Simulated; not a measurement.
An input and the part of its output that reports the observables at the nuclei.

The start is a COD entry.

```yaml
crystal:
  lattice:
    - [5.325, 0.0, 0.0]
    - [-2.6625, 4.6115852752, 0.0]
    - [0.0, 0.0, 7.259]
  atoms:
    - { symbol: Mg, position: [0.332205, 0.0, 0.4557] }
    - { symbol: Mg, position: [0.0, 0.332205, 0.4557] }
    - { symbol: Mg, position: [0.667795, 0.667795, 0.4557] }
    - { symbol: Si, position: [0.3333333333, 0.6666666667, 0.0748] }
    - { symbol: Si, position: [0.6666666667, 0.3333333333, 0.0748] }
    - { symbol: H, position: [0.580005, 0.0, 0.738] }
    - { symbol: H, position: [0.0, 0.580005, 0.738] }
    - { symbol: H, position: [0.419995, 0.419995, 0.738] }
    - { symbol: H, position: [0.0, 0.0, 0.2] }
    - { symbol: O, position: [0.3333333333, 0.6666666667, 0.292] }
    - { symbol: O, position: [0.6666666667, 0.3333333333, 0.292] }
    - { symbol: O, position: [0.504505, 0.0, 0.9918] }
    - { symbol: O, position: [0.0, 0.504505, 0.9918] }
    - { symbol: O, position: [0.495495, 0.495495, 0.9918] }
    - { symbol: O, position: [0.665505, 0.0, 0.5899] }
    - { symbol: O, position: [0.0, 0.665505, 0.5899] }
    - { symbol: O, position: [0.334495, 0.334495, 0.5899] }
    - { symbol: O, position: [0.0, 0.0, 0.308] }
kpoints:
  mp_grid: { grid: [5, 5, 4] }
scf:
  occupations: { method: fermi_dirac, width: 0.02 }
hamiltonian:
  xc: pbe
  pseudopotentials: { kind: paw }
output:
  forces: true
  stress: true
  populations: true
  efg:
    quadrupole_moments_barn: { Mg: 0.1994, H: 0.00285783, O: -0.02558 }
    contact_densities: true
relax:
  f_tol: 0.02
  max_steps: 60
```

```sh
dft run input.yaml --threads 1 --pin off --max-ram 2560MiB --backend cpu --events-out ev --progress --plain --runs-dir out
```

The run relaxes the ions first, and the block belongs to the relaxed positions.

Of the output, the block on the nuclei alone is shown; the set-up, the SCF iterations, energies, forces and stress are cut. One atom of each set with nearly equal values is shown.

```
--- PAW observables at the nuclei: V_zz in 10²¹ V/m², potentials from the cell's mean, atoms counted from 1 ---
  atom   1  Mg V_zz =    +0.667953   η = 0.6972   by run symmetry: allowed   C_q = +3.2205 MHz
            electrostatic potential = -1101.463881 V   contact ρ = 7796.259181 e/Å³
  atom   4  Si V_zz =    -2.091668   η = 0.0000   by run symmetry: allowed
            electrostatic potential = -1354.647027 V   contact ρ = 12802.156748 e/Å³
  atom   6  H  V_zz =    +4.224609   η = 0.0067   by run symmetry: allowed   C_q = +0.2919 MHz
            electrostatic potential = -38.156524 V   contact ρ = 3.037104 e/Å³
  atom   9  H  V_zz =    +4.564504   η = 0.0000   by run symmetry: allowed   C_q = +0.3154 MHz
            electrostatic potential = -37.755885 V   contact ρ = 3.126019 e/Å³
  atom  10  O  V_zz =    +5.251746   η = 0.0000   by run symmetry: allowed   C_q = -3.2483 MHz
            electrostatic potential = -619.984615 V   contact ρ = 2155.050743 e/Å³
  atom  12  O  V_zz =    +9.214057   η = 0.2935   by run symmetry: allowed   C_q = -5.6991 MHz
            electrostatic potential = -618.729054 V   contact ρ = 2154.213419 e/Å³
  atom  15  O  V_zz =   +12.594720   η = 0.0014   by run symmetry: allowed   C_q = -7.7901 MHz
            electrostatic potential = -620.450006 V   contact ρ = 2153.865706 e/Å³
  atom  18  O  V_zz =   +13.939350   η = 0.0000   by run symmetry: allowed   C_q = -8.6218 MHz
            electrostatic potential = -620.042544 V   contact ρ = 2154.522236 e/Å³
```

The relaxation (8 steps) took 78 s of wall time (78 s of CPU time) and 0.58 GiB at its peak, on 1 thread of Intel Xeon 6975P-C (Granite Rapids) (x86_64; 44 cores open to the job, memory cap 2.5 GiB, no GPU), a shared host with a load of 0.7 a core.

The entry's hydrogen positions were far off; the other atoms hardly move on relaxation.
